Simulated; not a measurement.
# ZrO2: do energies and stresses tell the same story?

Level of theory: DFT r2SCAN, scalar-relativistic, plane waves, PAW.

Plane waves to 500 eV, a k mesh through Γ of 8×8×8 on the computed 6-atom cell and Gaussian smearing (0.02 eV); no spin polarisation.

Relaxed cell: I4_1/amd, a = 4.013 Å, b = 4.013 Å, c = 10.696 Å, α = 90.00°, β = 90.00°, γ = 90.00°, 6 atoms in the primitive cell. This form isn't the usual stable structure of the compound.

Energies at zero smearing and pressures from the stress tensor, at volumes with shape and atoms relaxed:
| V (Å³/atom) | E − E(first) (meV/atom) | P (GPa) |
| --- | --- | --- |
| 12.634 | 0.00 | 28.68 |
| 13.065 | -65.67 | 20.29 |
| 13.495 | -109.82 | 12.68 |
| 13.926 | -134.67 | 5.94 |
| 14.357 | -142.51 | 0.02 |
| 14.788 | -135.48 | -5.12 |
| 15.218 | -115.60 | -9.57 |
| 15.793 | -72.11 | -14.53 |

Q: Check P = −dE/dV between neighbouring volumes, and get the bulk modulus from the pressures alone.

A: With 1 eV/Å³ = 160.2 GPa:
| middle V (Å³/atom) | −ΔE/ΔV (GPa) | mean P (GPa) |
| --- | --- | --- |
| 12.849 | 24.430 | 24.482 |
| 13.280 | 16.423 | 16.484 |
| 13.711 | 9.243 | 9.310 |
| 14.142 | 2.915 | 2.980 |
| 14.572 | -2.612 | -2.548 |
| 15.003 | -7.397 | -7.344 |
| 15.505 | -12.133 | -12.047 |

The two differ by 0.09 GPa at most. The mean of two end pressures misses the average over a step by about ΔV² P″/12, up to 0.08 GPa here; with that taken off 0.02 GPa remains. Around V = 14.357 Å³/atom, the two neighbours give B = −V ΔP/ΔV = 14.357 × 11.06 / 0.861 = 184.3 GPa, against B0 = 182.2 GPa from the Birch–Murnaghan fit of the energies.

Wall times with 6 atoms in the input, where recorded: r2SCAN cell relaxation, 74 s; r2SCAN fixed-volume relaxation (7 runs), 84 s to 2.2 min each; r2SCAN single point, 2.4 min. They ran on one thread of Arm Neoverse V1. Launch command: `dft run input.yaml --threads 1 --pin off --max-ram 2560MiB --backend cpu --events-out ev --progress --plain --runs-dir out`. This isn't a like-for-like benchmark. The hosts were shared with other jobs. The program was a development build.
